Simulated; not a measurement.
CsI at 42 GPa: from Born charge to LO–TO splitting and polaron coupling

These are results of DFT PBEsol, scalar-relativistic, plane waves, PAW, not measurements. Settings: 420 eV plane-wave cutoff, Γ-centred 6×6×6 mesh, fixed occupations. No spin polarisation. Phonons by linear response, acoustic sum rule imposed.

The cell, relaxed at 42 GPa:
```yaml
crystal:
  lattice:
    - [0.00000, 3.03442, 3.03442]
    - [3.03442, 0.00000, 3.03442]
    - [3.03442, 3.03442, 0.00000]
  atoms:
    - { symbol: Cs, position: [0.00000, 0.00000, 0.00000] }
    - { symbol: I, position: [0.50000, 0.50000, 0.50000] }
```

Spin–orbit coupling is left out, which matters for heavy elements. Other phases may be more stable at this pressure. The run warned that the force constants aren't converged on this k mesh, so the frequencies and all that is formed from them are rough. The bands were filled as in an insulator; under compression the gap may have closed between mesh points.

Linear response gives ν_TO = 179.3 cm⁻¹, Born charges ±1.419 e (positive on Cs) and ε∞ = 5.751. The primitive cell holds 55.880 Å³, and the masses are 132.905 and 126.904 amu.

Question: Find ν_LO and the static dielectric constant.

Answer: The long-wave field adds a restoring force: ω_LO² − ω_TO² = Z*²e²/(ε_vac ε∞ μV). In these units ν_LO² − ν_TO² = 4.92064×10⁷ Z*²/(μ V ε∞) cm⁻², with μ = m₁m₂/(m₁ + m₂) = 64.918 amu: 4749 cm⁻². So ν_LO = √(179.3² + 4749) = 192.1 cm⁻¹, and the run gives 192.1. Lyddane–Sachs–Teller then gives ε0 = ε∞ (ν_LO/ν_TO)² = 6.60, against 6.60 in the run (it forms both from the same three quantities, so the match checks the arithmetic only). Between ν_TO and ν_LO the dielectric function is negative and an undamped crystal reflects fully: a reststrahlen band from 52.1 to 55.8 μm.

Question: What do the Clausius–Mossotti polarisability and the Szigeti charge come to?

Answer: With the Lorentz local field, α = (3V/4π)(ε∞ − 1)/(ε∞ + 2) = 8.18 Å³ for the pair, and e_S = 3Z*/(ε∞ + 2) = 0.55 e. The Born charge includes the electrons' response to the dipole's own local field, and e_S takes that enhancement out. The Lorentz field assumes point-like polarisable ions, a poor picture once ε∞ is this large, since the electron clouds then overlap or are shared, so both numbers are formal here.

Question: How strongly does a slow electron couple to the LO mode?

Answer: For one isotropic parabolic band, Fröhlich's constant is α_F = (1/ε∞ − 1/ε0) √(m* Ry/ħω_LO), with Ry = 13.606 eV, ħω_LO = 23.8 meV and m* in free-electron masses: α_F = 0.0224 × 23.90 × √m* = 0.53 √m*. The band mass isn't part of this run; for m* = 0.1, 0.3 and 1 it gives 0.17, 0.29, 0.53. In weak coupling the polaron lies α_F ħω_LO below the band edge (7 meV at m* = 0.3) with a mass m*(1 + α_F/6); past α_F of about 5 or 6 that expansion fails. A semilocal functional's ε∞ tends to be too large, which taken alone lowers α_F.

This rock-salt form isn't the usual stable structure of the compound at low pressure.

Cost: the PBEsol phonon run behind this took 35 s of wall time on one thread (processor not recorded). The program was a development build.
